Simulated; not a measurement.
**Relaxing SrP2Rh2**

Level of theory: DFT PBE, scalar-relativistic, plane waves, PAW. Cutoff 420 eV, Γ-centred k mesh, Gaussian smearing, no spin polarisation in the final step.

This is the end of a relaxation of cell and atoms.

```
Sr P Rh
1.0
    -1.97662    1.97662    5.96632
     1.97662   -1.97662    5.96632
     1.97662    1.97662   -5.96632
Sr P Rh
1 2 2
Direct
  0.00000 0.00000 0.00000
  0.64132 0.64132 0.00000
  0.35868 0.35868 0.00000
  0.25000 0.75000 0.50000
  0.75000 0.25000 0.50000
```

The zero of energy is the elements' standard structures at the same level; no fitted shifts are applied.

Q: What space group does it have?

A: I4/mmm (No. 139). Conventional cell: a = 3.953 Å, c = 11.933 Å. Sr is coordinated by 8 P at 3.26 Å and 8 Rh at 3.58 Å (next Sr at 3.95 Å); P is coordinated by 4 Rh at 2.36 Å; Rh is coordinated by 4 P at 2.36 Å and 4 Rh at 2.80 Å.

Q: How far does it lie from the elements in energy?

A: -0.96 eV/atom.

Q: Is it a metal?

A: Yes, bands cross the Fermi level on the 14×14×14 mesh.

The final run used a 14×14×14 mesh on its 5-atom cell and 0.10 eV smearing. The k mesh leaves about 4 meV/atom of noise in metals.

Cost: 2 runs of about 3.9 core-minutes in all, on Arm Neoverse V1 (shared hosts).